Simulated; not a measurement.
**LaAs2**

Computed with an electronic-structure code (plane waves, PAW, 420 eV cutoff): PBE, scalar-relativistic, no spin polarisation, 6×4×4 k-mesh, Gaussian smearing of 0.05 eV. The datasets are the program's generated set soft_2.

```
As La
1.0
     4.24913    0.00000   -0.01511
     0.00000    6.97291    0.00000
    -3.10245    0.00000   10.31603
As La
8 4
Cartesian
  1.4400 2.4418 1.7702
  1.2579 5.9282 3.3727
  -0.2933 4.5311 8.5307
  -0.1112 1.0447 6.9282
  -0.2113 4.3434 4.6356
  2.9092 0.8570 0.5073
  1.3580 2.6295 5.6653
  -1.7625 6.1159 9.7936
  3.4365 4.7648 1.4112
  -0.7386 1.2783 3.7317
  -2.2898 2.2081 8.8897
  1.8852 5.6946 6.5692
```

The chain of runs began from a structure of the Materials Project database, expanded in volume; all values here are this work's own. Such entries can be computed or ordered models and not known phases.

The geometry was relaxed with PBE and stays fixed; the gap of the first row includes a band path, the others are on their meshes. A negative pressure means that the level wants a smaller cell.

```tsv
level	k-mesh	gap (eV)	P (GPa)	f electrons (Löwdin)	rough cost (core-min)
PBE	6×4×4	0.16	0.0	0.22	–
```

(1) Give the gap and the pressure for PBEsol (6×4×4).

(2) Give the gap and the pressure for r²SCAN (6×4×4, 500 eV).

(3) And under LDA (6×4×4): gap, pressure?

Answers:

(1) Gap 0.12 eV (close to the smearing width), pressure -3.2 GPa; cost about 100 core-seconds.

(2) Gap 0.34 eV, pressure -0.4 GPa; cost roughly 4 core-minutes.

(3) Gap 0.14 eV (close to the smearing width), pressure -4.8 GPa; cost roughly 100 core-seconds.

**Why the levels differ.**

To first order a pressure P at this geometry moves the equilibrium volume by ΔV/V ≈ P/B0, with B0 = 60 GPa from PBE's equation of state: r²SCAN −0.42/60.0 = −0.7 %, about 25.3 Å³/atom; PBEsol −3.16/60.0 = −5.3 %, about 24.1 Å³/atom; LDA −4.80/60.0 = −8.0 %, about 23.4 Å³/atom (from 25.44). These are estimates, not relaxations, and those over 6 % overshoot where the cell shrinks, since it stiffens.

The pressures rise from LDA over PBEsol to PBE. The gradient terms favour an uneven density and so weaken the binding; PBEsol's are smaller than PBE's, and LDA has none.

No row holds spin–orbit coupling, which matters for elements this heavy.

Gaps under 0.15 eV aren't resolved from a metal at this smearing.

Pressures are a third of the stress tensor's trace; costs are rough, on shared cores (Arm Neoverse V2).
